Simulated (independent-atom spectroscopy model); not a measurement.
# CsAlMo2O8: spectra and optical constants from atomic data

What would one expect for CsAlMo2O8? Wanted: its X-ray refractive index, its fluorescence spectrum, its core-loss edges and its electron mean free paths.

Method: independent atoms, textbook formulas over atomic cross sections; no chemical shifts or fine structure; level and line energies, yields and scattering factors come from tables; computed with independent-atom spectroscopy model, version 2.

## 1. What is given

| Item | Value |
| --- | --- |
| formula | CsAlMo2O8 |
| density | 3.715 g/cm³ (from a measured cell) |
| molar mass | 479.78 g/mol |
| atoms per volume | 56.0 per nm³ |

```csv
element,atoms (%),mass (%)
Cs,8.3,27.7
Al,8.3,5.6
Mo,16.7,40.0
O,66.7,26.7
```

## 2. δ and β against photon energy

Model: refractive index n = 1 - delta + i beta from Henke atomic scattering factors, independent atoms (rough under about 100 eV); 1/e length of the intensity, critical angle sqrt(2 delta) where beta is under 0.3 delta.

Settings:

```json
{
  "elements": ["Cs", "Al", "Mo", "O"],
  "counts": [1, 1, 2, 8],
  "density": 3.715,
  "photon_energy": [183.3, 283.0, 524.9, 1253.6, 2293.2, 5580.0, 12600.0, 25000.0]
}
```

Units: density in g/cm³, photon_energy in eV.

Result record (digits trimmed):

```text
{
  "status": "converged",
  "delta": [0.010305, 0.0036305, 0.0013017, 0.00039186, 0.00011803, 2.1566e-05, 4.3532e-06, 1.1023e-06],
  "beta": [0.0024904, 0.0017554, 0.00066558, 0.0001062, 1.5216e-05, 2.4863e-06, 1.3323e-07, 3.278e-08],
  "attenuation_length [um]": [0.21613, 0.19861, 0.28241, 0.7411, 2.8276, 7.1116, 58.775, 120.39],
  "critical_angle [deg]": [8.2256, "-", "-", 1.604, 0.88031, 0.37629, 0.16906, 0.085072],
  "electron_density [1/A^3]": 1.0072
}
```

As a table, with the wavelength and the ratio β/δ:

```csv
energy (eV),λ (nm),δ,β,β/δ,1/e length (μm)
183.30,6.764,0.0103,0.00249,0.24,0.216
283.00,4.381,0.00363,0.00176,0.48,0.199
524.90,2.362,0.00130,6.66e-04,0.51,0.282
1253.6,0.9890,3.92e-04,1.06e-04,0.27,0.741
2293.2,0.5407,1.18e-04,1.52e-05,0.13,2.83
5580.0,0.2222,2.16e-05,2.49e-06,0.12,7.11
12600,0.09840,4.35e-06,1.33e-07,0.031,58.8
25000,0.04959,1.10e-06,3.28e-08,0.030,120
```

## 3. X-ray fluorescence of a thick sample

Model: primary fluorescence of a thick sample under monochromatic X-rays (Sherman equation, cascade cross sections of xraylib); no secondary enhancement or detector response; lines over 1 keV and 0.3 percent, close pairs merged; depth is the 1/e depth of the way in and out.

Settings:

```json
{
  "elements": ["Cs", "Al", "Mo", "O"],
  "counts": [1, 1, 2, 8],
  "density": 3.715,
  "photon_energy": 30.0,
  "incidence_angle": 30,
  "take_off_angle": 60
}
```

Units: density in g/cm³, photon_energy in keV, incidence_angle in degrees, take_off_angle in degrees.

Result record (digits trimmed):

```text
{
  "status": "converged",
  "line_element": ["Mo", "Mo", "Mo", "Mo"],
  "line_name": ["Ka2", "Ka1", "Kb1+3", "Kb2"],
  "line_energy [keV]": [17.374, 17.479, 19.601, 19.965],
  "line_intensity [% of strongest]": [52.059, 100.0, 29.046, 4.4596],
  "line_depth [um]": [53.006, 53.391, 60.495, 61.586]
}
```

Spectrum (XRF), without widths or background.

```
  Mo Kα2 17.37      52.1 #################
  Mo Kα1 17.48       100 ################################
Mo Kβ1+3 19.60      29.0 #########
  Mo Kβ2 19.96      4.46 #
```
(% of the strongest)

## 4. Energy-loss signals

Model: core-loss signal of a thin specimen = atoms x partial cross section (first Born, Dirac-Hartree-Slater continuum), each subshell from its own tabulated edge; single scattering, no white lines; K, p, d and f edges from 35 to 3200 eV, the lower partner alone where a pair is split widely.

Settings:

```json
{
  "elements": ["Cs", "Al", "Mo", "O"],
  "counts": [1, 1, 2, 8],
  "density": 3.715,
  "beam_energy": 80,
  "collection_angle": 10,
  "window": 50
}
```

Units: density in g/cm³, beam_energy in keV, collection_angle in mrad, window in eV.

Result record (digits trimmed):

```text
{
  "status": "converged",
  "edge_element": ["Mo", "Al", "Cs", "Cs", "Mo", "Mo", "O", "Cs", "Cs"],
  "edge_name": ["N23", "L23", "N45", "N23", "M45", "M3", "K", "M45", "M3"],
  "edge_energy [eV]": [35.5, 72.5, 77.5, 161.3, 227.9, 394.0, 532.0, 726.6, 1003.0],
  "edge_cross_section [b]": [140000.0, 120930.0, 426650.0, 5922.0, 11670.0, 1241.7, 807.92, 4382.9, 147.09],
  "edge_signal [% of strongest]": [65.629, 28.345, 100.0, 1.388, 5.4706, 0.58208, 1.5149, 1.0273, 0.034475]
}
```

Spectrum (EELS); heights are relative areas.

```
Mo N23 35.50      65.6 ##############################
Al L23 72.50      28.3 ###########################
Cs N45 77.50       100 ################################
Cs N23 161.3      1.39 ################
Mo M45 227.9      5.47 #####################
 Mo M3 394.0     0.582 #############
   O K 532.0      1.51 #################
Cs M45 726.6      1.03 ###############
  Cs M3 1003    0.0345 ###
```
(bars on a logarithmic scale, % of the strongest)

## 5. Inelastic and elastic paths

Model: electron mean free paths: inelastic by TPP-2M with the stated gap parameter, elastic and transport from Dirac partial-wave cross sections of free atoms, attenuation length as the inelastic path times 1 - 0.738 albedo.

Settings:

```json
{
  "elements": ["Cs", "Al", "Mo", "O"],
  "counts": [1, 1, 2, 8],
  "density": 3.715,
  "electron_energy": [140.0, 300.0, 1200.0, 1400.0, 1520.0, 2000.0, 3000.0, 5000.0],
  "valence_electrons": 64,
  "tpp_gap_parameter": 0.0
}
```

Units: density in g/cm³, electron_energy in eV, tpp_gap_parameter in eV.

Result record (digits trimmed):

```text
{
  "status": "converged",
  "inelastic [nm]": [0.59004, 0.90076, 2.4458, 2.7595, 2.9446, 3.6655, 5.0959, 7.7819],
  "elastic [nm]": [0.48874, 0.74727, 1.6819, 1.8522, 1.9503, 2.3296, 3.0523, 4.3392],
  "transport [nm]": [1.3081, 2.5436, 12.515, 15.317, 17.071, 24.892, 44.391, 94.754],
  "albedo": [0.31085, 0.26152, 0.16348, 0.15266, 0.14711, 0.12835, 0.10298, 0.075895],
  "attenuation_length [nm]": [0.45468, 0.72692, 2.1508, 2.4486, 2.6249, 3.3183, 4.7087, 7.346],
  "plasmon_energy [eV]": 20.274
}
```

```csv
energy (eV),inelastic (nm),elastic (nm),transport (nm),3 × attenuation length (nm)
140.0,0.590,0.489,1.31,1.36
300.0,0.901,0.747,2.54,2.18
1200,2.45,1.68,12.5,6.45
1400,2.76,1.85,15.3,7.35
1520,2.94,1.95,17.1,7.87
2000,3.67,2.33,24.9,9.95
3000,5.10,3.05,44.4,14.1
5000,7.78,4.34,94.8,22.0
```

## 6. Results

| quantity | value |
| --- | --- |
| δ, β at 25000 eV | 1.10e-06, 3.28e-08 |
| 1/e length at 25000 eV | 120 μm |
| critical angle there | 0.0851° |
| strongest fluorescence line | Mo Kα1, 17.48 keV |
| depth of that line | 53.4 μm |
| strongest loss edge | Cs N45, 77.50 eV |
| inelastic path at 1200 eV | 2.45 nm |
| attenuation length there | 2.15 nm |
| free-electron plasmon energy | 20.3 eV |

From 183.3 to 25000 eV the 1/e length grows by a factor of 560. The strongest feature of the fluorescence is Mo Kα1 at 17.48 keV. With 17 % of the atoms, Mo carries 100 % of the listed signal. Cs, Al and O show nothing within the model's range and threshold. In the loss spectrum the strongest is Cs N45 at 77.50 eV; Cs gives 50 % of the summed signal with 8 % of the atoms. Al L23 and Cs N45 lie only 5.0 eV apart and may overlap. Giant resonances, which reshape such edges, are outside the model. At 1200 eV, 95 % of a signal at normal exit comes from the top 6.5 nm (three attenuation lengths). Above that the inelastic path grows about as energy to the power 0.81. With the gap parameter at zero the paths are too short if the compound is an insulator. Independent atoms give no chemical shifts, near-edge structure or detector effects.
